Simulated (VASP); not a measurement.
Input of a VASP 6.6.1 run:

File INCAR:

```
PREC     = Accurate       # precision mode
ENCUT    = 520            # plane-wave cutoff, eV
EDIFF    = 1E-7           # SCF threshold, eV
ISMEAR   = -1             # smearing method
SIGMA    = 0.05           # smearing width, eV
LREAL    = False          # projectors in reciprocal space
LASPH    = True           # aspherical terms in the spheres
NELM     = 80             # most SCF steps
ALGO     = Normal         # electronic algorithm
ISIF     = 2              # what is computed and relaxed
LWAVE    = False          # write WAVECAR
LCHARG   = False          # write CHGCAR
GGA      = PE             # functional
NBANDS   = 18             # bands
```

Contents of KPOINTS:

```
regular mesh
0
Gamma
  8 8 8
```

POSCAR

```
CdAg
1.0
    3.3300000000      0.0000000000      0.0000000000
    0.0000000000      3.3300000000      0.0000000000
    0.0000000000      0.0000000000      3.3300000000
Cd Ag
1 1
Direct
    0.5000000000      0.5000000000      0.5000000000
    0.0000000000      0.0000000000      0.0000000000
```

Potentials or basis: VASP PAW PBE potentials, release 64 (Cd, Ag).

Run with:

```bash
$ cat potpaw_PBE.64/Cd/POTCAR potpaw_PBE.64/Ag/POTCAR > POTCAR
$ mpirun -np 1 vasp_std > vasp.out
```

Predict the pressure.

4.9 GPa.

Predict the band gap on the k mesh.

none (metal or under the smearing width).

Timing: the PBE single point behind this (2 atoms in its input) took 16 s (wall time) on one MPI rank of Intel Xeon Platinum 8488C (Sapphire Rapids). The host was shared with other jobs, which can slow a run.
